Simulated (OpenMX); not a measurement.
# TiPd (Pm-3m) in OpenMX: notebook, part 2 of 2

OpenMX 3.8.5. The steps go on from the part before.

## Step 3: Single point, PBE

This run uses another cell than the first one, of 16.72 Å³/atom, 1.040 times its volume.

The input, TiPd.dat:

```
System.CurrrentDirectory             ./
System.Name                          TiPd
DATA.PATH                            ./DFT_DATA13
level.of.stdout                      1
level.of.fileout                     0
Species.Number                       2
<Definition.of.Atomic.Species
  Pd  Pd7.0-s3p2d2           Pd_PBE13
  Ti  Ti7.0-s3p2d2           Ti_PBE13
Definition.of.Atomic.Species>

Atoms.Number                         2
Atoms.SpeciesAndCoordinates.Unit     FRAC
<Atoms.SpeciesAndCoordinates
    1  Pd    0.0000000000    0.0000000000    0.0000000000   8.000  8.000
    2  Ti    0.5000000000    0.5000000000    0.5000000000   6.000  6.000
Atoms.SpeciesAndCoordinates>

Atoms.UnitVectors.Unit               Ang
<Atoms.UnitVectors
     3.2218469041    0.0000000000    0.0000000000
     0.0000000000    3.2218469041    0.0000000000
     0.0000000000    0.0000000000    3.2218469041
Atoms.UnitVectors>

scf.XcType                           GGA-PBE
scf.SpinPolarization                 off
scf.ElectronicTemperature            580.226
scf.energycutoff                     400.0
scf.maxIter                          100
scf.EigenvalueSolver                 band
scf.Kgrid                            7 7 7
scf.Mixing.Type                      rmm-diisk
scf.Init.Mixing.Weight               0.05
scf.Min.Mixing.Weight                0.001
scf.Max.Mixing.Weight                0.3
scf.Mixing.History                   25
scf.Mixing.StartPulay                8
scf.criterion                        1.0e-8
scf.stress.tensor                    on
MD.Type                              nomd
```

Potentials or basis: OpenMX 2013 PBE set, Pd7.0-s3p2d2, Ti7.0-s3p2d2, grid cutoff 400 Ry.

Command:

```sh
> openmx TiPd.dat -nt 1 > TiPd.std
```

TiPd.out:

```text
Required cutoff energy (Ryd) for 3D-grids = 400.0000
      Used cutoff energy (Ryd) for 3D-grids = 426.0026, 426.0026, 426.0026
  Num. of grids of a-, b-, and c-axes = 40, 40, 40

  Num.Grid1.    40
  Num.Grid2.    40
  Num.Grid3.    40

  Cell_Volume =    225.689423174070 (Bohr^3)
  GridVol     =      0.003526397237 (Bohr^3)
  Cell vectors (bohr) of the grid cell (gtv)
    gtv_a =  0.152210195648,  0.000000000000,  0.000000000000
    gtv_b =  0.000000000000,  0.152210195648,  0.000000000000
    gtv_c =  0.000000000000,  0.000000000000,  0.152210195648
    |gtv_a| =  0.152210195648
    |gtv_b| =  0.152210195648
    |gtv_c| =  0.152210195648

***********************************************************

***********************************************************
                  SCF history at MD= 1
***********************************************************

   SCF=   1  NormRD=  1.000000000000  Uele= -29.006090885794
   SCF=   2  NormRD=  1.324718308165  Uele= -29.149838080269
   SCF=   3  NormRD=  1.256048543008  Uele= -29.190969031112
   SCF=   4  NormRD=  0.701869974227  Uele= -29.579225073873
   SCF=   5  NormRD=  0.331131429225  Uele= -29.856824050567
   SCF=   6  NormRD=  0.185035683708  Uele= -29.996730678180
   SCF=   7  NormRD=  0.146298609478  Uele= -30.017010065823
   SCF=   8  NormRD=  0.125012351955  Uele= -30.041846514374
   SCF=   9  NormRD=  0.072002886043  Uele= -30.036163659299
   SCF=  10  NormRD=  0.011324630933  Uele= -30.033435063441
   SCF=  11  NormRD=  0.001192502897  Uele= -30.039681378006
   SCF=  12  NormRD=  0.000134617664  Uele= -30.039557267403
   SCF=  13  NormRD=  0.000009385945  Uele= -30.039598437136
   SCF=  14  NormRD=  0.000003240419  Uele= -30.039593374206
   SCF=  15  NormRD=  0.000000178700  Uele= -30.039592875572
   SCF=  16  NormRD=  0.000000052378  Uele= -30.039592787887
   SCF=  17  NormRD=  0.000000021958  Uele= -30.039592767191
   SCF=  18  NormRD=  0.000000001817  Uele= -30.039592753843
   SCF=  19  NormRD=  0.000000000599  Uele= -30.039592753031

***********************************************************
[... 162 lines left out ...]
  px          1    0.069069263  0.069069263   0.138138527   0.000000000
  py          1    0.069069581  0.069069581   0.138139161   0.000000000
  pz          1    0.069069552  0.069069552   0.138139104   0.000000000
   sum over m      0.207208396  0.207208396   0.414416792   0.000000000
   sum over m+mul  3.195422413  3.195422413   6.390844827   0.000000000
  d3z^2-r^2   0    0.914228863  0.914228863   1.828457726   0.000000000
  dx^2-y^2    0    0.914228942  0.914228942   1.828457884   0.000000000
  dxy         0    0.899714989  0.899714989   1.799429978   0.000000000
  dxz         0    0.899714975  0.899714975   1.799429950   0.000000000
  dyz         0    0.899715057  0.899715057   1.799430115   0.000000000
   sum over m      4.527602826  4.527602826   9.055205653   0.000000000
  d3z^2-r^2   1   -0.007254215 -0.007254215  -0.014508429   0.000000000
  dx^2-y^2    1   -0.007254175 -0.007254175  -0.014508351   0.000000000
  dxy         1   -0.009403695 -0.009403695  -0.018807389   0.000000000
  dxz         1   -0.009403680 -0.009403680  -0.018807361   0.000000000
  dyz         1   -0.009403764 -0.009403764  -0.018807528   0.000000000
   sum over m     -0.042719529 -0.042719529  -0.085439058   0.000000000
   sum over m+mul  4.484883297  4.484883297   8.969766594   0.000000000

    2   Ti          Up spin      Down spin     Sum           Diff
            multiple
  s           0    0.993627632  0.993627632   1.987255264   0.000000000
   sum over m      0.993627632  0.993627632   1.987255264   0.000000000
  s           1    0.308618285  0.308618285   0.617236570   0.000000000
   sum over m      0.308618285  0.308618285   0.617236570   0.000000000
  s           2    0.001526945  0.001526945   0.003053890   0.000000000
   sum over m      0.001526945  0.001526945   0.003053890   0.000000000
   sum over m+mul  1.303772862  1.303772862   2.607545724   0.000000000
  px          0    0.984394295  0.984394295   1.968788590   0.000000000
  py          0    0.984394345  0.984394345   1.968788690   0.000000000
  pz          0    0.984394355  0.984394355   1.968788709   0.000000000
   sum over m      2.953182995  2.953182995   5.906365989   0.000000000
  px          1    0.114478543  0.114478543   0.228957086   0.000000000
  py          1    0.114478793  0.114478793   0.228957585   0.000000000
  pz          1    0.114478762  0.114478762   0.228957525   0.000000000
   sum over m      0.343436098  0.343436098   0.686872196   0.000000000
   sum over m+mul  3.296619093  3.296619093   6.593238186   0.000000000
  d3z^2-r^2   0    0.222007065  0.222007065   0.444014130   0.000000000
  dx^2-y^2    0    0.222007238  0.222007238   0.444014476   0.000000000
  dxy         0    0.288514923  0.288514923   0.577029846   0.000000000
  dxz         0    0.288514899  0.288514899   0.577029798   0.000000000
  dyz         0    0.288515387  0.288515387   0.577030773   0.000000000
   sum over m      1.309559511  1.309559511   2.619119023   0.000000000
  d3z^2-r^2   1   -0.005814543 -0.005814543  -0.011629087   0.000000000
  dx^2-y^2    1   -0.005814552 -0.005814552  -0.011629104   0.000000000
  dxy         1   -0.014837300 -0.014837300  -0.029674601   0.000000000
  dxz         1   -0.014837302 -0.014837302  -0.029674603   0.000000000
  dyz         1   -0.014837413 -0.014837413  -0.029674825   0.000000000
   sum over m     -0.056141110 -0.056141110  -0.112282220   0.000000000
   sum over m+mul  1.253418401  1.253418401   2.506836803   0.000000000

***********************************************************
       xyz-coordinates (Ang) and forces (Hartree/Bohr)
***********************************************************

<coordinates.forces
  2
    1    Pd     0.00000   0.00000   0.00000  -0.000000000095 -0.000000000000 -0.000000000000
    2    Ti     1.61092   1.61092   1.61092   0.000000000095  0.000000000000 -0.000000000000
coordinates.forces>

***********************************************************
       Fractional coordinates of the final structure
***********************************************************

     1     Pd     0.00000000000000   0.00000000000000   0.00000000000000
     2     Ti     0.50000000000000   0.50000000000000   0.50000000000000
```

TiPd.std:

```text
*******************************************************
 Welcome to OpenMX   Ver. 3.8.5
 Copyright (C), 2002-2014, T. Ozaki
 OpenMX comes with ABSOLUTELY NO WARRANTY.
 This is free software, and you are welcome to
 redistribute it under the constitution of the GNU-GPL.
*******************************************************
[... 216 lines left out ...]
  Uzs   =       0.000000000000
  Uzo   =       0.000000000000
  Uef   =       0.000000000000
  UvdW  =       0.000000000000
  Utot  =    -158.022992261939

*******************************************************
             MD or geometry opt. at MD = 1
*******************************************************

outputting data on grids to files...

The calculation was normally finished.
```

What came out:

```yaml
Free_energy: -4300.0485 eV
Pressure: -5.6 GPa
Band_gap_on_the_k_mesh: none (metal or under the smearing width)
Mulliken_charges: Pd -0.29; Ti +0.29 e
```

Caveat: Mulliken charges move with the basis; the basis of atomic orbitals isn't converged, which shifts pressures, moduli and gaps.

## Step 4: Single point, PBE

This run uses another cell than the first one, of 17.37 Å³/atom, 1.080 times its volume.

TiPd.dat: that of step 3 with these lines changed.

```diff
@@ -20,5 +20,5 @@
 <Atoms.UnitVectors
-     3.2218469041    0.0000000000    0.0000000000
-     0.0000000000    3.2218469041    0.0000000000
-     0.0000000000    0.0000000000    3.2218469041
+     3.2626341063    0.0000000000    0.0000000000
+     0.0000000000    3.2626341063    0.0000000000
+     0.0000000000    0.0000000000    3.2626341063
 Atoms.UnitVectors>
```

Command:

```sh
> openmx TiPd.dat -nt 1 > TiPd.std
```

It converged, with:

```yaml
Free_energy: -4299.9843 eV
Pressure: -10.2 GPa
Band_gap_on_the_k_mesh: none (metal or under the smearing width)
Mulliken_charges: Pd -0.26; Ti +0.26 e
```

Levels at points of the mesh, in eV from the Fermi level:
```
           k point  band 11  band 12  band 13  band 14  band 15  band 16  band 17  band 18
(0.00, 0.00, 0.00)    -2.76    -2.76    -2.76     0.37     0.37     1.81     1.81     1.81
```

Caveat: Mulliken charges move with the basis; the basis of atomic orbitals isn't converged, which shifts pressures, moduli and gaps.

## Step 5: Summary

| cell | gap on the mesh (eV) | pressure (GPa) |
| --- | --- | --- |
| Pm-3m, 16.08 Å³/atom | none | -0.2 |
| Pm-3m, 16.72 Å³/atom | none | -5.6 |
| Pm-3m, 17.37 Å³/atom | none | -10.2 |

Alike in all rows: task single point; level PBE; potentials or basis OpenMX 2013 PBE set, Pd7.0-s3p2d2, Ti7.0-s3p2d2, grid cutoff 400 Ry; no spin polarisation; k mesh 7 × 7 × 7; smearing fermi-dirac 0.05 eV.

Caveats: the basis of atomic orbitals isn't converged, which shifts pressures, moduli and gaps.

Total energies depend on the potentials used, so only differences within one code and one set of settings carry meaning.
